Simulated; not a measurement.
NaOH (started from an entry of an open crystallographic database) with hydrogen sites as listed, relaxed with r2SCAN+rVV10. Around Na lie 5 O at 2.31–2.50 Å and 3 H at 2.38–2.43 Å; around H lie 1 O at 0.96 Å and 3 Na at 2.38–2.43 Å; around O lie 1 H at 0.96 Å and 5 Na at 2.31–2.50 Å.

Space group P2_1/m (No. 11). a = 3.327 Å, b = 3.469 Å, c = 5.141 Å, α = 90.00°, β = 101.28°, γ = 90.00°
```csv
atom,site,symmetry,x,y,z
Na,2e,m,0.6920,0.7500,0.8011
H,2e,m,0.0071,0.7500,0.4131
O,2e,m,0.7914,0.7500,0.2580
```

The questions ask for values computed with a PAW code on this geometry. No spin polarisation and no zero-point or thermal motion.

Question: Is there a gap with LDA, and of what kind?

Answer: The LDA gap is direct at Γ: 3.36 eV.

Question: Estimate the gap with PBE on 8×8×6.

Answer: The PBE gap is direct at Γ: 3.61 eV. The gap differs by +0.25 eV from LDA's.

Question: What does DDH-PBE0 give for the gap (4×4×4 mesh)?

Answer: With DDH-PBE0 the gap is 7.80 eV and direct, at Γ. The share of exact exchange is 0.412. The gap differs by +4.44 eV from LDA's.

Question: What does Hartree-Fock give for the gap (4×4×4 mesh)?

Answer: Hartree-Fock gives a direct gap of 14.20 eV at Γ. The gap differs by +10.84 eV from LDA's.

Question: Order these levels by the gap that they give, smallest first.
A. PBE0
B. r2SCAN
C. DDH-PBE0
D. HSE06
E. PBE
F. Hartree-Fock
G. LDA

Answer: G (3.36 eV), E (3.61 eV), B (4.30 eV), D (5.37 eV), A (6.11 eV), C (7.80 eV), F (14.20 eV).

Question: What are ε∞ and the Born charges with r2SCAN?

Answer: ε∞: a tensor with principal values 2.19, 2.34, 2.35. Born charges, averaged over directions: Na +1.01, H +0.30, O -1.31 e. The program notes that the ground state's band table doesn't vouch for all the bands that the response reads.

Question: What do these levels agree on?

Answer: r2SCAN covers 39 % of the step from PBE to HSE06. Among these functionals the gap stays direct.

The meshes of the hybrids are coarse, so their gaps aren't converged to the digits shown.

Time and hardware: 11 timed runs behind this (inputs of 6 atoms) took 3.7 to 61 s of wall time each (median 34 s), on 2 threads of AMD EPYC 7R13 (Zen 3), plus one NVIDIA H100 GPU for 6 of the runs. Among them: LDA single point, 3.7 s on 2 threads; PBE band structure, 3.8 s on 2 threads; r2SCAN single point, 8.8 s on 2 threads; HSE06 single point, 34 s on one NVIDIA H100 GPU, with 2 threads; PBE0 single point, 38 s on one NVIDIA H100 GPU, with 2 threads; r2SCAN+rVV10 relaxation, 54 s on 2 threads. This isn't a like-for-like benchmark. The hosts were shared with other jobs. The program was a development build.
